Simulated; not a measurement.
**NbN: what the functional changes**

Aim: hold the geometry of NbN and change the functional (LDA, PBEsol, r²SCAN), with LAPW and PAW, to see how pressure and electronic structure move. Some runs scale the volume too.

Program: an electronic-structure code. Level of theory: DFT, scalar-relativistic, functionals as named in each step. These are calculated values, not measurements.

## (1) The system as given

It takes space group P-6m2 (No. 187, hexagonal). Conventional cell: a = 2.940 Å, b = 2.940 Å, c = 2.790 Å, α = 90.00°, β = 90.00°, γ = 120.00°. Nb (site symmetry -6m2) is surrounded by 6 N at 2.20 Å. Around N (site symmetry -6m2) lie 6 Nb at 2.20 Å.

Structure file:

```
Nb N
1.0
     2.94000    0.00000    0.00000
    -1.47000    2.54611    0.00000
     0.00000    0.00000    2.79000
Nb N
1 1
Direct
  0.00000 0.00000 0.50000
  0.66667 0.33333 0.00000
```

Atoms are numbered in the order of the input: Nb1, N2.

## (2) LDA, LAPW

The input, input.yaml:

```yaml
crystal:
  lattice:
    - [2.9399979704, 0.0, 0.0]
    - [-1.4699989852, 2.5461129295, 0.0]
    - [0.0, 0.0, 2.79]
  atoms:
    - { symbol: Nb, position: [0.0, 0.0, 0.5] }
    - { symbol: "N", position: [0.6666666667, 0.3333333333, 0.0] }
kpoints:
  mp_grid: { grid: [16, 16, 15] }
  band_path:
    path:
      - [0.0, 0.0, 0.0]
      - [0.5, 0.0, 0.0]
      - [0.3333333333, 0.3333333333, 0.0]
      - [0.0, 0.0, 0.0]
      - [0.0, 0.0, 0.5]
      - [0.5, 0.0, 0.5]
      - [0.3333333333, 0.3333333333, 0.5]
      - [0.0, 0.0, 0.5]
      - [0.5, 0.0, 0.5]
    npoints: 5
scf:
  occupations: { method: fermi_dirac, width: 0.05 }
hamiltonian:
  xc: lda
  pseudopotentials: { kind: all_electron, lapw: { basis_error: 0.00025 } }
output:
  forces: true
  stress: true
  eigenvalues: true
```

The program printed, shortened:

```text
LAPW: plane waves up to 9.767 Å⁻¹, error target 2.5e-4 eV per atom; small_component_spin mean_spin; N in spheres of 1.005 Å, 7 of its electrons in bands, Dirac shells []; Nb in spheres of 1.192 Å, 31 of its electrons in bands, Dirac shells []
[...]
Pseudopotentials: kind: all_electron
Pseudopotential: Nb, LAPW, valence charge 31, Koelling and Harmon's equation, gaussian nucleus
Pseudopotential: N, LAPW, valence charge 7, Koelling and Harmon's equation, gaussian nucleus
Functional definition: SPW92
[...]
Crystal: 2 atoms, lattice volume = 20.885 Å³
Basis set: ecut = 363.45481901371335 eV, 327 PW (Γ), exchange–correlation at level 2
Bands: 23, of which v1, the nominal top of the filled ones, is band 19 counted from 1 (18 counted from 0)
Symmetry: 12 space group operations
Space group: P-6m2 (ITA 187), of the structure as read, at distance tolerance 2.8e-5 Å
k-points: 240 of 3840 (time reversal used)
[...]
SCF iter   1: F=—  HF=-105321.799564 eV  |F-HF|=—  |Δ(HF+E_count)|=         —  Δρ=1.55e-1  dr2=5.98e0  ethr=1.58e-2  ⟨swp⟩=2.0  Hψ=36880  notcnv=0
[...]
the basis was enlarged: its passes take 388.2 KiB over the memory plan, 1 of 1 planned eigensolver slots
[...]
SCF iter   7: F=-105318.964192 eV  HF=-105318.964192 eV  |F-HF|=1.43e-8  |Δ(HF+E_count)|=   6.08e-7  Δρ=8.04e-6  dr2=1.30e-8  ethr=4.90e-9  ⟨swp⟩=2.0  Hψ=16819  notcnv=0
[...]
NSCF: frozen V_eff on 41 k-points
SCF converged after 7 iterations
Free energy (F): -105318.964192 eV
[...]
E sigma→0 (E₀):  -105318.963027 eV
Entropy (-TS):   -0.002331 eV (-1.166 meV/atom)
Fermi energy:    21.603370 eV
[...]
--- Forces (eV/Å), atoms counted from 1 ---
  atom   1  Nb     0.00000000     0.00000000     0.00000000
  atom   2  N      0.00000000     0.00000000     0.00000000
[...]
--- Stress (GPa, compression-positive) ---
       -3.137859       0.000000       0.000000
        0.000000      -3.137859       0.000000
        0.000000       0.000000      12.956819
  P = ⅓ Tr σ = 2.2270 GPa (22.270 kbar)
--- Band table (eV; the first three rows and the last of 240) ---
  k-point 0: bands = ["-412.7041", "-352.4031", "-321.3276", "-321.3188", "-321.3188", "-171.5930", "-171.5930", "-171.5693", "-171.5693", "-171.5619", "-33.7650", "-9.4290", "-9.3150", "-9.3150", "4.8083", "16.9137", "16.9137", "17.5246", "19.2771", "24.9438", "24.9438", "25.0297", "25.2029"]
[...]
```

Wall time 35 s (1 thread, shared host).

Read from it: pressure 2.23 GPa; no gap.

## (3) LDA, PAW

Changes to input.yaml since step 2:

```diff
@@ -26,3 +26,3 @@
   xc: lda
-  pseudopotentials: { kind: all_electron, lapw: { basis_error: 0.00025 } }
+  pseudopotentials: { kind: paw }
 output:
@@ -31 +31,2 @@
   eigenvalues: true
+  efg: { contact_densities: true }
```

The program printed, shortened:

```text
Nb: output.efg is read without spin–orbit coupling, which moves field gradients at and beside such atoms by some per cent and up to a factor of two; PAW files take it under magnetization.noncollinear and magnetization.spin_orbit
[...]
Pseudopotentials: kind: paw
Pseudopotential: Nb, paw, valence charge 13, recommended cutoff 420 eV (normal)
Pseudopotential: N, paw, valence charge 5, recommended cutoff 420 eV (normal)
[... 1 set-up line as earlier in the session ...]
[...]
Crystal: 2 atoms, lattice volume = 20.885 Å³
Basis set: ecut = 420 eV, 405 PW (Γ)
Bands: 13, of which v1, the nominal top of the filled ones, is band 9 counted from 1 (8 counted from 0)
[... 2 set-up lines as earlier in the session ...]
k-points: 240 of 3840 (time reversal used)
[...]
--- Forces (eV/Å), atoms counted from 1 ---
  atom   1  Nb     0.00000000     0.00000000     0.00000000
  atom   2  N      0.00000000     0.00000000     0.00000000
[...]
--- Stress (GPa, compression-positive) ---
       -3.215397       0.000000       0.000000
        0.000000      -3.215397       0.000000
        0.000000       0.000000      12.884296
  P = ⅓ Tr σ = 2.1512 GPa (21.512 kbar)
--- PAW observables at the nuclei: V_zz in 10²¹ V/m², potentials from the cell's mean, atoms counted from 1 ---
  atom   1  Nb V_zz =    -0.358916   η = 0.0000   by run symmetry: allowed
            electrostatic potential = -6146.339638 V   contact ρ = 538571.433170 e/Å³
  atom   2  N  V_zz =    -0.546873   η = 0.0000   by run symmetry: allowed
            electrostatic potential = -526.068752 V   contact ρ = 1390.936948 e/Å³
--- Band table (eV; the first three rows and the last of 240) ---
  k-point 0: bands = ["-35.6845", "-11.3544", "-11.2387", "-11.2387", "2.8921", "14.9983", "14.9983", "15.6131", "17.3603", "23.0247", "23.0247", "23.1150", "23.2847"]
[...]
```

Wall time 4.4 s (1 thread, shared host).

In short: pressure 2.15 GPa; no gap; Vzz Nb1 -0.36 (η = 0.00), N2 -0.55 (η = 0.00) (10²¹ V/m²).

## (4) LDA, LAPW, volume × 0.96

The input, input.yaml:

```yaml
crystal:
  lattice:
    - [2.9002633972, 0.0, 0.0]
    - [-1.4501316986, 2.5117017797, 0.0]
    - [0.0, 0.0, 2.752292675]
  atoms:
    - { symbol: Nb, position: [0.0, 0.0, 0.5] }
    - { symbol: "N", position: [0.6666666667, 0.3333333333, 0.0] }
kpoints:
  mp_grid: { grid: [16, 16, 15] }
scf:
  occupations: { method: fermi_dirac, width: 0.05 }
hamiltonian:
  xc: lda
  pseudopotentials: { kind: all_electron, lapw: { basis_error: 0.00025 } }
output:
  forces: true
  stress: true
  eigenvalues: true
```

The program printed, shortened:

```text
LAPW: plane waves up to 9.898 Å⁻¹, error target 2.5e-4 eV per atom; small_component_spin mean_spin; N in spheres of 0.991 Å, 7 of its electrons in bands, Dirac shells []; Nb in spheres of 1.176 Å, 31 of its electrons in bands, Dirac shells []
[...]
[... 4 set-up lines as earlier in the session ...]
[...]
Crystal: 2 atoms, lattice volume = 20.049 Å³
Basis set: ecut = 373.23174227831765 eV, 327 PW (Γ), exchange–correlation at level 2
Bands: 23, of which v1, the nominal top of the filled ones, is band 19 counted from 1 (18 counted from 0)
[... 1 set-up line as earlier in the session ...]
Space group: P-6m2 (ITA 187), of the structure as read, at distance tolerance 2.7e-5 Å
[...]
the basis was enlarged: its passes take 337.5 KiB over the memory plan, 1 of 1 planned eigensolver slots
[...]
SCF iter   7: F=-105318.912025 eV  HF=-105318.912025 eV  |F-HF|=6.24e-9  |Δ(HF+E_count)|=   5.28e-7  Δρ=6.73e-6  dr2=6.11e-9  ethr=3.90e-9  ⟨swp⟩=2.0  Hψ=16804  notcnv=0
[...]
SCF converged after 7 iterations
Free energy (F): -105318.912025 eV
[...]
E sigma→0 (E₀):  -105318.910844 eV
Entropy (-TS):   -0.002361 eV (-1.180 meV/atom)
Fermi energy:    22.655932 eV
[...]
--- Forces (eV/Å), atoms counted from 1 ---
  atom   1  Nb     0.00000000     0.00000000     0.00000000
  atom   2  N      0.00000000     0.00000000     0.00000000
[...]
--- Stress (GPa, compression-positive) ---
       11.858654      -0.000000       0.000000
        0.000000      11.858654       0.000000
        0.000000       0.000000      31.305857
  P = ⅓ Tr σ = 18.3411 GPa (183.411 kbar)
--- Band table (eV; the first three rows and the last of 240) ---
[... band rows left out ...]
[...]
```

Wall time 34 s (1 thread, shared host).

Read from it: pressure 18.34 GPa; no gap.

## (5) LDA, PAW, volume × 0.96

Changes to input.yaml since step 4:

```diff
@@ -14,3 +14,3 @@
   xc: lda
-  pseudopotentials: { kind: all_electron, lapw: { basis_error: 0.00025 } }
+  pseudopotentials: { kind: paw }
 output:
@@ -19 +19,2 @@
   eigenvalues: true
+  efg: { contact_densities: true }
```

The program printed, shortened:

```text
Nb: output.efg is read without spin–orbit coupling, which moves field gradients at and beside such atoms by some per cent and up to a factor of two; PAW files take it under magnetization.noncollinear and magnetization.spin_orbit
[...]
[... 4 set-up lines as earlier in the session ...]
[...]
Crystal: 2 atoms, lattice volume = 20.049 Å³
Basis set: ecut = 420 eV, 405 PW (Γ)
Bands: 13, of which v1, the nominal top of the filled ones, is band 9 counted from 1 (8 counted from 0)
[... 2 set-up lines as earlier in the session ...]
k-points: 240 of 3840 (time reversal used)
[...]
--- Forces (eV/Å), atoms counted from 1 ---
  atom   1  Nb    -0.00000000     0.00000000     0.00000000
  atom   2  N      0.00000000     0.00000000     0.00000000
[...]
--- Stress (GPa, compression-positive) ---
       11.770826       0.000000       0.000000
        0.000000      11.770826       0.000000
        0.000000       0.000000      31.228506
  P = ⅓ Tr σ = 18.2567 GPa (182.567 kbar)
--- PAW observables at the nuclei: V_zz in 10²¹ V/m², potentials from the cell's mean, atoms counted from 1 ---
  atom   1  Nb V_zz =    -0.812350   η = 0.0000   by run symmetry: allowed
            electrostatic potential = -6147.600704 V   contact ρ = 538572.670345 e/Å³
  atom   2  N  V_zz =    -0.557725   η = 0.0000   by run symmetry: allowed
            electrostatic potential = -527.155445 V   contact ρ = 1390.842631 e/Å³
--- Band table (eV; the first three rows and the last of 240) ---
  k-point 0: bands = ["-34.7018", "-10.3216", "-10.1954", "-10.1954", "3.5778", "15.7336", "15.7336", "16.3424", "18.2524", "24.1669", "24.1669", "24.2944", "24.4067"]
[...]
```

Wall time 3.4 s (1 thread, shared host).

Result: pressure 18.26 GPa; no gap; Vzz Nb1 -0.81 (η = 0.00), N2 -0.56 (η = 0.00) (10²¹ V/m²).

## (6) PBEsol, LAPW

The input, input.yaml:

```yaml
crystal:
  lattice:
    - [2.9399979704, 0.0, 0.0]
    - [-1.4699989852, 2.5461129295, 0.0]
    - [0.0, 0.0, 2.79]
  atoms:
    - { symbol: Nb, position: [0.0, 0.0, 0.5] }
    - { symbol: "N", position: [0.6666666667, 0.3333333333, 0.0] }
kpoints:
  mp_grid: { grid: [16, 16, 15] }
  band_path:
    path:
      - [0.0, 0.0, 0.0]
      - [0.5, 0.0, 0.0]
      - [0.3333333333, 0.3333333333, 0.0]
      - [0.0, 0.0, 0.0]
      - [0.0, 0.0, 0.5]
      - [0.5, 0.0, 0.5]
      - [0.3333333333, 0.3333333333, 0.5]
      - [0.0, 0.0, 0.5]
      - [0.5, 0.0, 0.5]
    npoints: 5
scf:
  occupations: { method: fermi_dirac, width: 0.05 }
hamiltonian:
  xc: pbesol
  pseudopotentials: { kind: all_electron, lapw: { basis_error: 0.00025 } }
output:
  forces: true
  stress: true
  eigenvalues: true
```

The program printed, shortened:

```text
LAPW: plane waves up to 9.771 Å⁻¹, error target 2.5e-4 eV per atom; small_component_spin mean_spin; N in spheres of 1.004 Å, 7 of its electrons in bands, Dirac shells []; Nb in spheres of 1.193 Å, 31 of its electrons in bands, Dirac shells []
[...]
[... 3 set-up lines as earlier in the session ...]
Functional definition: PBEsol
[...]
Crystal: 2 atoms, lattice volume = 20.885 Å³
Basis set: ecut = 363.7378048513642 eV, 327 PW (Γ), exchange–correlation at level 2
Bands: 23, of which v1, the nominal top of the filled ones, is band 19 counted from 1 (18 counted from 0)
[... 2 set-up lines as earlier in the session ...]
[...]
the basis was enlarged: its passes take 598.6 KiB over the memory plan, 1 of 1 planned eigensolver slots
[...]
SCF iter   8: F=-105376.145900 eV  HF=-105376.145900 eV  |F-HF|=7.03e-8  |Δ(HF+E_count)|=   5.45e-6  Δρ=1.38e-5  dr2=4.92e-8  ethr=3.01e-8  ⟨swp⟩=2.0  Hψ=16819  notcnv=0
[...]
NSCF: frozen V_eff on 41 k-points
SCF converged after 8 iterations
Free energy (F): -105376.145900 eV
[...]
E sigma→0 (E₀):  -105376.144762 eV
Entropy (-TS):   -0.002276 eV (-1.138 meV/atom)
Fermi energy:    21.765330 eV
[...]
--- Forces (eV/Å), atoms counted from 1 ---
  atom   1  Nb    -0.00000000     0.00000000     0.00000000
  atom   2  N      0.00000000     0.00000000     0.00000000
[...]
--- Stress (GPa, compression-positive) ---
        2.309591       0.000000       0.000000
        0.000000       2.309591       0.000000
        0.000000       0.000000      19.558901
  P = ⅓ Tr σ = 8.0594 GPa (80.594 kbar)
--- Band table (eV; the first three rows and the last of 240) ---
[... band rows left out ...]
[...]
```

Wall time 38 s (1 thread, shared host).

Read from it: pressure 8.06 GPa; no gap.

## (7) PBEsol, PAW

Changes to input.yaml since step 6:

```diff
@@ -26,3 +26,3 @@
   xc: pbesol
-  pseudopotentials: { kind: all_electron, lapw: { basis_error: 0.00025 } }
+  pseudopotentials: { kind: paw }
 output:
@@ -31 +31,2 @@
   eigenvalues: true
+  efg: { contact_densities: true }
```

The program printed, shortened:

```text
Nb: output.efg is read without spin–orbit coupling, which moves field gradients at and beside such atoms by some per cent and up to a factor of two; PAW files take it under magnetization.noncollinear and magnetization.spin_orbit
[...]
[... 4 set-up lines as earlier in the session ...]
[...]
Crystal: 2 atoms, lattice volume = 20.885 Å³
Basis set: ecut = 420 eV, 405 PW (Γ), exchange–correlation on 40×40×40 points (8 copies of the dense FFT grid, shifted against one another)
Bands: 13, of which v1, the nominal top of the filled ones, is band 9 counted from 1 (8 counted from 0)
[... 2 set-up lines as earlier in the session ...]
[...]
--- Forces (eV/Å), atoms counted from 1 ---
  atom   1  Nb    -0.00000000     0.00000000     0.00000000
  atom   2  N      0.00000000     0.00000000     0.00000000
[...]
--- Stress (GPa, compression-positive) ---
        2.279846       0.000000       0.000000
        0.000000       2.279846       0.000000
        0.000000       0.000000      19.544016
  P = ⅓ Tr σ = 8.0346 GPa (80.346 kbar)
--- PAW observables at the nuclei: V_zz in 10²¹ V/m², potentials from the cell's mean, atoms counted from 1 ---
  atom   1  Nb V_zz =    -0.325683   η = 0.0000   by run symmetry: allowed
            electrostatic potential = -6146.056702 V   contact ρ = 540032.746758 e/Å³
  atom   2  N  V_zz =    -0.538257   η = 0.0000   by run symmetry: allowed
            electrostatic potential = -525.797615 V   contact ρ = 1404.560203 e/Å³
--- Band table (eV; the first three rows and the last of 240) ---
  k-point 0: bands = ["-35.5529", "-11.1976", "-11.0821", "-11.0821", "2.9117", "15.1671", "15.1671", "15.7647", "17.5404", "23.1963", "23.2183", "23.2183", "23.4806"]
[...]
```

It took 4.6 s on 1 thread, shared host.

This run gives: pressure 8.03 GPa; no gap; Vzz Nb1 -0.33 (η = 0.00), N2 -0.54 (η = 0.00) (10²¹ V/m²).

## (8) r²SCAN, LAPW

Changes to input.yaml since step 7:

```diff
@@ -25,4 +25,4 @@
 hamiltonian:
-  xc: pbesol
-  pseudopotentials: { kind: paw }
+  xc: r2scan
+  pseudopotentials: { kind: all_electron, lapw: { basis_error: 0.00025 } }
 output:
@@ -31,2 +31 @@
   eigenvalues: true
-  efg: { contact_densities: true }
```

The program printed, shortened:

```text
LAPW: plane waves up to 9.775 Å⁻¹, error target 2.5e-4 eV per atom; small_component_spin mean_spin; N in spheres of 1.004 Å, 7 of its electrons in bands, Dirac shells []; Nb in spheres of 1.193 Å, 31 of its electrons in bands, Dirac shells []
[...]
[... 3 set-up lines as earlier in the session ...]
Functional definition: r2SCAN
[...]
Crystal: 2 atoms, lattice volume = 20.885 Å³
Basis set: ecut = 364.04909012614604 eV, 327 PW (Γ), exchange–correlation at level 3
Bands: 23, of which v1, the nominal top of the filled ones, is band 19 counted from 1 (18 counted from 0)
[... 2 set-up lines as earlier in the session ...]
[...]
the basis was enlarged: its passes take 7.6 MiB over the memory plan, 1 of 1 planned eigensolver slots
[...]
SCF iter   2: F=-105455.138056 eV  HF=-105455.138054 eV  |F-HF|=1.76e-6  |Δ(HF+E_count)|=   5.08e-6  Δρ=3.36e-5  dr2=1.56e-8  dr2_τ=6.78e-8  ethr=1.28e-10  ⟨swp⟩=3.2  Hψ=20779  notcnv=0
[...]
the run goes on from the SCF that solved its state again
NSCF: frozen V_eff on 41 k-points
SCF converged after 9 iterations
Free energy (F): -105455.138056 eV
[...]
E sigma→0 (E₀):  -105455.137204 eV
Entropy (-TS):   -0.001704 eV (-0.852 meV/atom)
Fermi energy:    21.895939 eV
[...]
--- Forces (eV/Å), atoms counted from 1 ---
  atom   1  Nb    -0.00000000     0.00000000     0.00000000
  atom   2  N     -0.00000000     0.00000000     0.00000000
[...]
--- Stress (GPa, compression-positive) ---
        8.630309       0.000000       0.000000
        0.000000       8.630309       0.000000
        0.000000       0.000000      28.205959
  P = ⅓ Tr σ = 15.1555 GPa (151.555 kbar)
--- Band table (eV; the first three rows and the last of 240) ---
[... band rows left out ...]
[...]
```

Wall time 67 s (1 thread, shared host).

In short: pressure 15.16 GPa; no gap.

## (9) r²SCAN, PAW

Changes to input.yaml since step 8:

```diff
@@ -26,3 +26,3 @@
   xc: r2scan
-  pseudopotentials: { kind: all_electron, lapw: { basis_error: 0.00025 } }
+  pseudopotentials: { kind: paw }
 output:
@@ -31 +31,2 @@
   eigenvalues: true
+  efg: { contact_densities: true }
```

The program printed, shortened:

```text
Nb: output.efg is read without spin–orbit coupling, which moves field gradients at and beside such atoms by some per cent and up to a factor of two; PAW files take it under magnetization.noncollinear and magnetization.spin_orbit
[...]
[... 1 set-up line as earlier in the session ...]
Pseudopotential: Nb, paw, valence charge 13, recommended cutoff 500 eV (meta_gga)
Pseudopotential: N, paw, valence charge 5, recommended cutoff 500 eV (meta_gga)
[... 1 set-up line as earlier in the session ...]
[...]
Crystal: 2 atoms, lattice volume = 20.885 Å³
Basis set: ecut = 500 eV, 527 PW (Γ), exchange–correlation on 96×96×96 points (64 copies of the dense FFT grid, shifted against one another)
Bands: 13, of which v1, the nominal top of the filled ones, is band 9 counted from 1 (8 counted from 0)
[... 2 set-up lines as earlier in the session ...]
[...]
--- Forces (eV/Å), atoms counted from 1 ---
  atom   1  Nb     0.00000000     0.00000000     0.00000000
  atom   2  N     -0.00000000     0.00000000     0.00000000
[...]
--- Stress (GPa, compression-positive) ---
        8.610882       0.000000       0.000000
       -0.000000       8.610882       0.000000
        0.000000       0.000000      28.215426
  P = ⅓ Tr σ = 15.1457 GPa (151.457 kbar)
--- PAW observables at the nuclei: V_zz in 10²¹ V/m², potentials from the cell's mean, atoms counted from 1 ---
  atom   1  Nb V_zz =    -0.539670   η = 0.0000   by run symmetry: allowed
            electrostatic potential = -6145.343341 V   contact ρ = 540518.635832 e/Å³
  atom   2  N  V_zz =    -0.645599   η = 0.0000   by run symmetry: allowed
            electrostatic potential = -526.280644 V   contact ρ = 1411.258210 e/Å³
--- Band table (eV; the first three rows and the last of 240) ---
  k-point 0: bands = ["-37.4189", "-12.2721", "-12.1644", "-12.1644", "2.0112", "15.0789", "15.0789", "15.7757", "17.5055", "23.6206", "23.6206", "23.6868", "23.8192"]
[...]
```

Wall time 8.8 s (1 thread, shared host).

In short: pressure 15.15 GPa; no gap; Vzz Nb1 -0.54 (η = 0.00), N2 -0.65 (η = 0.00) (10²¹ V/m²).

## (10) Comparison

```
                     run  pressure (GPa)  Vzz Nb1 (10²¹ V/m²)  Vzz N2 (10²¹ V/m²)  SCF cycles, all passes
               LDA, LAPW            2.23                    –                   –                       7
                LDA, PAW            2.15                -0.36               -0.55                       6
LDA, LAPW, volume × 0.96           18.34                    –                   –                       7
 LDA, PAW, volume × 0.96           18.26                -0.81               -0.56                       6
            PBEsol, LAPW            8.06                    –                   –                       8
             PBEsol, PAW            8.03                -0.33               -0.54                       6
            r²SCAN, LAPW           15.16                    –                   –                       9
             r²SCAN, PAW           15.15                -0.54               -0.65                       7
```

## (11) Summary of results

| quantity | value |
| --- | --- |
| pressure, LDA (LAPW) | 2.23 GPa |
| pressure, PBEsol (LAPW) | 8.06 GPa |
| pressure, r²SCAN (LAPW) | 15.16 GPa |
| pressure, LDA, LAPW, volume × 0.96 | 18.34 GPa |

In words: LAPW pressures run LDA (2.2 GPa) < PBEsol (8.1 GPa) < r²SCAN (15.2 GPa); a lower pressure means a smaller equilibrium volume. A straight line through the two LDA volumes puts zero pressure near 10.50 Å³/atom. Over the pairs set side by side here (LDA, LDA, PBEsol, r²SCAN), PAW stays within 0.08 GPa of LAPW.
